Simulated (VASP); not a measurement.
Crystal: SrFeO3.

```
CELL_PARAMETERS angstrom
3.82881 0.00000 0.00000
0.00000 3.82881 0.00000
0.00000 0.00000 3.82881
ATOMIC_POSITIONS crystal
Sr 0.00000 0.00000 0.00000
Fe 0.50000 0.50000 0.50000
O 0.50000 0.50000 0.00000
O 0.50000 0.00000 0.50000
O 0.00000 0.50000 0.50000
```

The cell is a database's computed one.

Base run:

- Program: VASP 6.6.1
- Functional: revPBE
- Potentials or basis: VASP PAW PBE potentials, release 64 (Sr_sv, Fe, O)
- Cutoff: 520 eV
- k mesh: 5 × 5 × 5
- Occupations: fermi-dirac, width 0.05 eV
- Spin: collinear spin, ferromagnetic start
- Starting moments: [0.0, 3.0, 0.0, 0.0, 0.0] μB

Its results: pressure 5.1 GPa; net moment 3.10 μB per cell; site moments Sr +0.01; Fe +2.61; O +0.11 μB.

After a change of settings the same cell gave: pressure 0.8 GPa; net moment 3.09 μB per cell; site moments Sr +0.01; Fe +2.54; O +0.12 μB. Which change was it?
A. functional from revPBE to BLYP
B. functional from revPBE to LDA; potentials or basis from VASP PAW PBE potentials, release 64 (Sr_sv, Fe, O) to VASP PAW LDA potentials, release 64 (Sr_sv, Fe, O)
C. functional from revPBE to PW91
D. functional from revPBE to AM05

C.

PW91 binds more tightly than revPBE, so the same cell stands under less pressure.

Caveats: the PAW data sets were made with another functional, which shifts forces and pressure a little; a cell with one magnetic atom can't hold antiferromagnetic order, which such compounds often take.

Cost: 11 timed runs behind this (inputs of 5 atoms) took 1.9 to 7.6 min of wall time each (median 3.1 min), on one MPI rank of Intel Xeon Platinum 8559C (Emerald Rapids). Of these: LDA band structure, 2 min; PBE band structure, 2.2 min; revPBE band structure, 2.7 min; AM05 band structure, 3.1 min; BLYP band structure, 3.7 min; PW91 band structure, 3.9 min. Each time covers all that its run computed. The hosts were shared, so the times are rough.
